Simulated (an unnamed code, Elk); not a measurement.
**Mn L2,3-edge absorption of MnRh**

```
Mn Rh
1.0
     3.04400    0.00000    0.00000
     0.00000    3.04400    0.00000
     0.00000    0.00000    3.04400
Mn Rh
1 1
Direct
  0.00000 0.00000 0.00000
  0.50000 0.50000 0.50000
```

Atom numbers follow the list: Mn1, Rh2.

The cell is COD entry 1522186, as deposited and not checked against the literature; nothing was relaxed.

Runs of this kind can end on a higher state of the open shell or of the magnetic order, so this needn't be the ground state of the method.

All numbers below come from DFT, PBE, all-electron APW+lo, Dirac cores, scalar-relativistic bands with second-variational spin-orbit coupling (Elk 11.2.3 with local patches).

Settings: a Γ-centred 9×9×9 k mesh, Fermi–Dirac smearing of 0.272 eV, R·Kmax = 8 on the mean sphere radius, lmax = 10, spin-polarised from start moments Mn1 up, magnetisation along z, ending with a spin moment of 3.95 μB in the cell; the unnamed code's LAPW agrees with Elk's plain run of this crystal in finding no gap and within 0.2 μB a magnetic atom in the moment (where the two part, Elk's levels and gaps are left out); second-variational spin–orbit splittings of p shells run somewhat low.

The Mn 2p shell is put among the bands by a local orbital, and Im ε is summed over dipole transitions between independent particles: no core hole and no many-body shifts, Lorentzian width 0.27 eV, then smoothed by a Gaussian of σ = 0.45 eV. The mean is that of the xx, yy and zz components. Energies count from the threshold (the core level to the lowest empty state), 619 eV on the Kohn–Sham scale; measured edges lie higher. Transitions from the deeper spin–orbit partner start 10.8 eV higher, and overlap the range shown. Heights depend on the basis, and the smearing of the occupations adds weight just under the threshold. Peak positions grow less certain, by 1 to 2 eV, past some 12 eV over an onset, and fine ripples come from the finite k mesh.

Intensity scaled to 100 at the maximum of the mean:

```json
{"E − threshold (eV)": "-1.4", "mean": "4"}
{"E − threshold (eV)": "-0.6", "mean": "9"}
{"E − threshold (eV)": "0.2", "mean": "27"}
{"E − threshold (eV)": "1.0", "mean": "71"}
{"E − threshold (eV)": "1.8", "mean": "100"}
{"E − threshold (eV)": "2.6", "mean": "86"}
{"E − threshold (eV)": "3.3", "mean": "50"}
{"E − threshold (eV)": "4.1", "mean": "27"}
{"E − threshold (eV)": "4.9", "mean": "17"}
{"E − threshold (eV)": "5.7", "mean": "12"}
{"E − threshold (eV)": "6.5", "mean": "9"}
{"E − threshold (eV)": "7.3", "mean": "8"}
{"E − threshold (eV)": "8.0", "mean": "10"}
{"E − threshold (eV)": "8.8", "mean": "15"}
{"E − threshold (eV)": "9.6", "mean": "16"}
{"E − threshold (eV)": "10.4", "mean": "19"}
{"E − threshold (eV)": "11.2", "mean": "31"}
{"E − threshold (eV)": "12.0", "mean": "47"}
{"E − threshold (eV)": "12.8", "mean": "51"}
{"E − threshold (eV)": "13.5", "mean": "38"}
{"E − threshold (eV)": "14.3", "mean": "24"}
{"E − threshold (eV)": "15.1", "mean": "19"}
{"E − threshold (eV)": "15.9", "mean": "18"}
{"E − threshold (eV)": "16.7", "mean": "17"}
{"E − threshold (eV)": "17.5", "mean": "13"}
```

Q: List the distinct peaks of the mean spectrum (prominence of 5 units or more within this range), on the full energy grid.

A: 1.9 eV (100), 12.4 eV (51).

Wall times with 2 atoms in the input: unnamed code, 42 s, on one thread (processor not recorded). Each time covers all that its run computed. The unnamed code was a development build.
